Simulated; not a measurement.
# Infrared modes and screening in TeO2 (P4_12_12)

Perturbation theory with PBEsol in a plane-wave code on the PBEsol cell, ground state and force constants on a 4×4×4 mesh. No spin polarisation and no zero-point or thermal motion.

The symmetry is P4_12_12 (No. 92, tetragonal); a = 4.838 Å, c = 7.470 Å in the conventional setting, 14.57 Å³ an atom. Around Te lie 4 O at 1.91–2.14 Å; around O lie 2 Te at 1.91–2.14 Å.

Space group P4_12_12 (No. 92). a = 4.838 Å, b = 4.838 Å, c = 7.470 Å, α = 90.00°, β = 90.00°, γ = 90.00°

| atom | site | symmetry | x | y | z |
| --- | --- | --- | --- | --- | --- |
| Te | 4a | ..2 | 0.9794 | 0.9794 | 0.5000 |
| O | 8b | 1 | 0.7497 | 0.8583 | 0.3071 |

Optical modes without the longitudinal term:

| ω (cm⁻¹) | degeneracy | IR intensity, summed over the level ((D/Å)²/amu) |
| --- | --- | --- |
| 62 | 1 | 0.00 |
| 90 | 1 | 7.18 |
| 123 | 2 | 1.94 |
| 128 | 1 | 0.00 |
| 142 | 1 | 0.00 |
| 142 | 1 | 0.00 |
| 167 | 1 | 0.00 |
| 171 | 2 | 41.75 |
| 203 | 2 | 23.06 |
| 213 | 1 | 0.00 |
| 216 | 1 | 0.00 |
| 258 | 1 | 8.30 |
| 263 | 1 | 0.00 |
| 279 | 2 | 62.55 |
| 297 | 1 | 34.55 |
| 315 | 2 | 0.25 |
| 324 | 2 | 2.21 |
| 373 | 1 | 0.00 |
| 396 | 1 | 0.00 |
| 529 | 1 | 94.16 |
| 530 | 1 | 0.00 |
| 593 | 2 | 82.26 |
| 597 | 1 | 0.00 |
| 710 | 2 | 18.73 |
| 723 | 1 | 0.00 |

All optical modes at Γ are real, from 62 to 723 cm⁻¹ without the longitudinal term; this says nothing of other wave vectors. With the long-range field the highest mode reaches 752 cm⁻¹. By the program's warning the force constants, and with them frequencies and ε⁰, aren't converged on this mesh. Of the real levels 12 are infrared active, the strongest at 529 cm⁻¹.

The electronic dielectric tensor ε∞ is 5.75 along x and y, 6.58 along z. With the ions relaxed, ε⁰ is 25.4 along x and y, 27.9 along z. Born charges, averaged over directions: Te +5.16, O -2.58 e. The program notes that the ground state's band table doesn't vouch for all the bands that the response reads.

For comparison, on the r2SCAN cell the mean ε∞ is 5.01 with r2SCAN (ground state on 4×4×4; least gap 3.43 eV in its run on 6×6×4 and the special points).

Spin-orbit coupling is left out, which matters wherever the heavy atoms make up the band edges.

Cost: 7 timed runs behind this needed 5.5 to 67 s of wall time each (median 20 s), on one NVIDIA H100 GPU, with 2 threads of AMD EPYC 7R13 (Zen 3). For example: r2SCAN single point (12 atoms), 5.5 s; PBE band structure (12 atoms), 5.5 s; r2SCAN relaxation (12 atoms), 10 s; PBE relaxation (12 atoms), 20 s; PBEsol relaxation (12 atoms), 38 s; PBEsol phonon run, 67 s. This isn't a like-for-like benchmark. The hosts were shared with other jobs. The program was a development build.
